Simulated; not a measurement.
Input, command and steps of a relaxation.

```yaml
crystal:
  lattice:
    - [5.7996499914, 0.0, 0.0]
    - [0.0, 6.5159592638, 0.0]
    - [0.0, 0.0, 3.123868876]
  atoms:
    - { symbol: Sb, position: [0.1811254042, 0.3577749131, 0.0] }
    - { symbol: Sb, position: [0.8188745958, 0.6422250869, 0.0] }
    - { symbol: Sb, position: [0.6811254042, 0.1422250869, 0.5] }
    - { symbol: Sb, position: [0.3188745958, 0.8577749131, 0.5] }
    - { symbol: Os, position: [0.0, 0.0, 0.0] }
    - { symbol: Os, position: [0.5, 0.5, 0.5] }
basis:
  ecutwfc: 420
kpoints:
  mp_grid: { grid: [6, 6, 12] }
hamiltonian:
  xc: lda
scf:
  occupations: { method: gaussian, width: 0.02 }
output:
  forces: true
  stress: true
  eigenvalues: true
relax:
  adjacent_minimum: "off"
  f_tol: 0.008
  max_steps: 40
```

```bash
dft run input.yaml --threads 1 --pin off --max-ram 2560MiB --backend cpu --events-out ev --progress --plain --runs-dir out
```

Theory: DFT LDA, scalar-relativistic, plane waves, PAW.

Of 4 frames 4 are shown, positions in Å and forces in eV/Å; the SCF threshold varies from step to step. The mark taken_back stands on steps that the optimiser undid.

```xyz
6
Lattice="5.7996 0.0000 0.0000 0.0000 6.5160 0.0000 0.0000 0.0000 3.1239" Properties=species:S:1:pos:R:3:forces:R:3 pbc="T T T" step=1 free_energy_over_end_meV_per_atom=1.12
Sb    1.0505    2.3312    0.0000   -0.2567    0.0060    0.0000
Sb    4.7492    4.1847    0.0000    0.2567   -0.0060    0.0000
Sb    3.9503    0.9267    1.5619   -0.2567   -0.0060    0.0000
Sb    1.8494    5.5892    1.5619    0.2567    0.0060    0.0000
Os    0.0000    0.0000    0.0000    0.0000    0.0000    0.0000
Os    2.8998    3.2580    1.5619    0.0000    0.0000    0.0000
6
Lattice="5.7996 0.0000 0.0000 0.0000 6.5160 0.0000 0.0000 0.0000 3.1239" Properties=species:S:1:pos:R:3:forces:R:3 pbc="T T T" step=2 free_energy_over_end_meV_per_atom=6.15 taken_back
Sb    1.0094    2.3452    0.0000    0.5669   -0.2370    0.0000
Sb    4.7903    4.1708    0.0000   -0.5669    0.2370    0.0000
Sb    3.9092    0.9128    1.5619    0.5669    0.2370    0.0000
Sb    1.8904    5.6032    1.5619   -0.5669   -0.2370    0.0000
Os    0.0000    0.0000    0.0000    0.0000    0.0000    0.0000
Os    2.8998    3.2580    1.5619    0.0000    0.0000    0.0000
6
Lattice="5.7996 0.0000 0.0000 0.0000 6.5160 0.0000 0.0000 0.0000 3.1239" Properties=species:S:1:pos:R:3:forces:R:3 pbc="T T T" step=3 free_energy_over_end_meV_per_atom=0.00
Sb    1.0369    2.3334    0.0000    0.0095   -0.0113    0.0000
Sb    4.7627    4.1826    0.0000   -0.0095    0.0113    0.0000
Sb    3.9367    0.9246    1.5619    0.0095    0.0113    0.0000
Sb    1.8629    5.5914    1.5619   -0.0095   -0.0113    0.0000
Os    0.0000    0.0000    0.0000    0.0000    0.0000    0.0000
Os    2.8998    3.2580    1.5619    0.0000    0.0000    0.0000
6
Lattice="5.7996 0.0000 0.0000 0.0000 6.5160 0.0000 0.0000 0.0000 3.1239" Properties=species:S:1:pos:R:3:forces:R:3 pbc="T T T" step=4 free_energy_over_end_meV_per_atom=0.00
Sb    1.0374    2.3328    0.0000    0.0001   -0.0002    0.0000
Sb    4.7622    4.1832    0.0000   -0.0001    0.0002    0.0000
Sb    3.9373    0.9252    1.5619    0.0001    0.0002    0.0000
Sb    1.8624    5.5908    1.5619   -0.0001   -0.0002    0.0000
Os    0.0000    0.0000    0.0000    0.0000    0.0000    0.0000
Os    2.8998    3.2580    1.5619    0.0000    0.0000    0.0000
```

It took 2.7 min on 1 thread of Arm Neoverse V1 (shared host), peak memory 0.73 GiB.

Spin–orbit coupling is left out, which can shift energies with elements as heavy as these.